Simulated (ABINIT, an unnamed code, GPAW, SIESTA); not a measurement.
**TePd: programs and potentials compared**

```
Te Pd
1.0
     4.15210    0.00000    0.00000
    -2.07605    3.59582    0.00000
     0.00000    0.00000    5.67190
Te Pd
2 2
Direct
  0.66667 0.33333 0.75000
  0.33333 0.66667 0.25000
  0.00000 0.00000 0.50000
  0.00000 0.00000 0.00000
```

Alike in all runs: task single point; functional PBEsol; k mesh 7 × 7 × 5; occupations fermi-dirac, width 0.05 eV; no spin polarisation; no spin-orbit coupling. Pressure is positive in compression and, in plane waves, holds the error of the finite cutoff.

```csv
program and potentials,plane-wave cutoff (eV),notes,pressure (GPa)
"unnamed code, all-electron LAPW, scalar-relativistic",-,-,-0.70
"SIESTA, files PseudoDojo sr-pbesol-0.4.1-standard, DZP (energy shift 0.003 Ry; two zetas on semicore shells)",-,atomic basis; 17 valence electrons an atom on average,1.73
"GPAW, PAW data sets generated for this functional",600,11 valence electrons an atom on average,?
"ABINIT, PseudoDojo NC SR PBEsol v0.4.1 standard",1116,17 valence electrons an atom on average,-0.34
```

Q: Estimate from the other rows what the run with GPAW, PAW data sets generated for this functional gave.

A: Pressure -1.10 GPa. The other rows, which needn't bracket it: pressure -0.70 to 1.73.

Wall times with 4 atoms in the input: PBEsol single point in the unnamed code, 30 s on 2 threads. The hosts were shared with other jobs. The unnamed code was a development build.
